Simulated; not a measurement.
Runs of the program on Ga2O3. The typed cell holds 10 atoms: a = 5.282 Å, b = 5.069 Å, c = 5.559 Å, α = 62.66°, β = 59.82°, γ = 57.09°.

| task | level | cell | k mesh | cutoff (eV) | gap on the mesh (eV) | pressure (GPa) | relaxed volume (Å³/atom) | largest force (eV/Å) |
| --- | --- | --- | --- | --- | --- | --- | --- | --- |
| single point | PBE | as given | 7 × 7 × 6 | 500 | 1.45 | -0.6 | - | 4.97 |
| relaxation of cell and atoms | RPBE | relaxed | 7 × 7 × 6 | 420 | (a) | 0.0 | 10.32 | - |
| single point | PBE | as given | 11 × 11 × 10 | 420 | 1.44 | -0.6 | - | 4.97 |
| relaxation of cell and atoms | PBE | relaxed | 7 × 7 × 6 | 420 | (b) | 0.0 | 10.06 | - |

Alike in all rows: potentials or basis built-in PAW; no spin polarisation; smearing fermi-dirac 0.05 eV.

Problem. Fill in the values left out.

Solution. (a) 2.23; (b) 2.40.

Caveats: odd divisions of the mesh miss points on the zone boundary, where band edges often lie, so the gap on the mesh can be too wide; forces of over 1 eV/Å show positions far from the minimum, so gaps and moduli don't describe the material at rest (some runs); the plane-wave basis is chosen anew once the cell has moved, so the energies of steps on either side of that aren't comparable (some runs); the PAW data sets come from PBE, with cores solved anew for the run's functional, which leaves a small shift of forces and pressure (some runs).

A k mesh can miss the band edges, and the runs leave out spin-orbit coupling on Ga.

Wall time of the runs with 10 atoms in the input: PBE single point (2 runs), 27 to 66 s each; RPBE cell relaxation, 3.9 min; PBE cell relaxation, 4.4 min. They ran on 4 threads of Arm Neoverse V2. Launch command: `dft run input.yaml --threads 4 --pin off --max-ram 11264MiB --backend cpu --events-out ev --progress --plain --runs-dir out`. The times give a sense of scale, and aren't a controlled comparison. The hosts were shared, so the times are rough. The program was a development build.
